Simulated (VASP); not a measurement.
A run of VASP 6.6.1 is set up as follows.

Contents of INCAR:

```
SYSTEM = In2Au
PREC     = Accurate       ! precision mode
ENCUT    = 600            ! plane-wave cutoff, eV
EDIFF    = 1E-6           ! SCF threshold, eV
ISMEAR   = 1              ! smearing method
SIGMA    = 0.1            ! smearing width, eV
LREAL    = .False.        ! projectors in reciprocal space
LASPH    = .True.         ! aspherical terms in the spheres
NELM     = 80             ! most SCF steps
ALGO     = Normal         ! electronic algorithm
ISIF     = 3              ! what is computed and relaxed
LWAVE    = .False.        ! write WAVECAR
LCHARG   = .False.        ! write CHGCAR
GGA      = PE             ! functional
IBRION   = 2              ! ionic algorithm
NSW      = 90             ! ionic steps
EDIFFG   = -0.01          ! ionic threshold
```

KPOINTS

```
regular mesh
0
Gamma
  10 10 10
  0 0 0
```

Contents of POSCAR:

```
In2Au
1.0
    0.0000000000      3.2510000000      3.2510000000
    3.2510000000      0.0000000000      3.2510000000
    3.2510000000      3.2510000000      0.0000000000
In Au
2 1
Direct
    0.2500000000      0.2500000000      0.2500000000
    0.7500000000      0.7500000000      0.7500000000
    0.0000000000      0.0000000000      0.0000000000
```

Potentials or basis: VASP PAW PBE potentials, release 64 (In_d, Au).

Run with:

```sh
$ cat potpaw_PBE.64/In_d/POTCAR potpaw_PBE.64/Au/POTCAR > POTCAR
$ mpirun -np 1 vasp_std > vasp.out
```

**Question.** Predict the relaxed volume.

**Answer.** 24.92 Å³/atom.

**Question.** Estimate the band gap on the k mesh.

**Answer.** None (metal or under the smearing width).

**Question.** Estimate the space group after relaxing (to 0.05 Å).

**Answer.** Fm-3m (No. 225).

Final structure:
```
CELL_PARAMETERS angstrom
0.00000 3.34376 3.34376
3.34376 0.00000 3.34376
3.34376 3.34376 0.00000
ATOMIC_POSITIONS crystal
In 0.25000 0.25000 0.25000
In 0.75000 0.75000 0.75000
Au 0.00000 0.00000 0.00000
```

Spin-orbit coupling is left out, which matters for the levels of Au. Zero-point motion and thermal expansion aren't in these numbers.

Time and hardware: the PBE cell relaxation behind this (3 atoms in its input) took 2.6 min on one MPI rank of AMD EPYC 9R45 (Zen 5). The host was shared with other jobs.
